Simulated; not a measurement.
Bulk crystal (TaRu) after relaxation:

```cif
data_structure
_symmetry_space_group_name_H-M 'P 1'
_symmetry_Int_Tables_number 1
_cell_length_a 3.0235
_cell_length_b 3.0235
_cell_length_c 3.3872
_cell_angle_alpha 90.000
_cell_angle_beta 90.000
_cell_angle_gamma 90.000
_cell_volume 30.96
loop_
_atom_site_label
_atom_site_type_symbol
_atom_site_fract_x
_atom_site_fract_y
_atom_site_fract_z
_atom_site_occupancy
Ta1 Ta 0.50000 0.50000 0.50000 1
Ru1 Ru 0.00000 0.00000 0.00000 1
```

Miller indices refer to the conventional cell of P4/mmm (No. 123), a = 3.023 Å, b = 3.023 Å, c = 3.387 Å, α = 90.00°, β = 90.00°, γ = 90.00°.

The (100) slab of 8 planes, 10.6 Å thick with 15 Å of vacuum as cut; outer planes Ru (top) and Ta (bottom).

These are results of an electronic-structure code, DFT PBEsol, scalar-relativistic, plane waves, PAW, not measurements. Cutoff 420 eV; k points 11×10×1 on the computed 8-atom cell (Γ-centred); Gaussian smearing, width 0.10 eV; no spin polarisation. The cell repeats along c with a dipole correction in the vacuum.

Results for the relaxed slab:

| Item | Value |
| --- | --- |
| Surface energy (mean of both faces) | 2.98 J/m² |
| Work function | 4.18 eV (top), 4.21 eV (bottom) |

Relaxation lowers the energy by 0.462 J/m² a face; the largest move is 0.200 Å.

```json
{"plane (bottom to top)": "1", "atoms": "Ta", "spacing to next, bulk (Å)": "1.512", "relaxed (Å)": "1.326", "change (%)": "-12.3"}
{"plane (bottom to top)": "2", "atoms": "Ru", "spacing to next, bulk (Å)": "1.512", "relaxed (Å)": "1.548", "change (%)": "+2.4"}
{"plane (bottom to top)": "3", "atoms": "Ta", "spacing to next, bulk (Å)": "1.512", "relaxed (Å)": "1.522", "change (%)": "+0.7"}
{"plane (bottom to top)": "4", "atoms": "Ru", "spacing to next, bulk (Å)": "1.512", "relaxed (Å)": "1.519", "change (%)": "+0.5"}
{"plane (bottom to top)": "5", "atoms": "Ta", "spacing to next, bulk (Å)": "1.512", "relaxed (Å)": "1.496", "change (%)": "-1.1"}
{"plane (bottom to top)": "6", "atoms": "Ru", "spacing to next, bulk (Å)": "1.512", "relaxed (Å)": "1.642", "change (%)": "+8.6"}
{"plane (bottom to top)": "7", "atoms": "Ta", "spacing to next, bulk (Å)": "1.512", "relaxed (Å)": "1.191", "change (%)": "-21.2"}
{"plane (bottom to top)": "8", "atoms": "Ru", "spacing to next, bulk (Å)": "", "relaxed (Å)": "", "change (%)": ""}
```

Spin-orbit coupling is left out, which matters for the bands of heavy elements.

Wall times, where recorded: PBEsol cell relaxation (2 atoms), 78 s on one thread of Arm Neoverse N1; PBEsol single point (2 runs, 2 to 8 atoms), 15 s to 4.1 min each on one thread of Intel Xeon at 2.5 GHz (Skylake/Cascade Lake); PBEsol relaxation (8 atoms), 16 min on one thread of Intel Xeon at 2.5 GHz (Skylake/Cascade Lake). Launch command of the longest: `dft run input.yaml --threads 1 --pin off --max-ram 2560MiB --backend cpu --events-out ev --progress --plain --runs-dir out`. Each time covers all that its run computed. The hosts were shared with other jobs. The program was a development build.
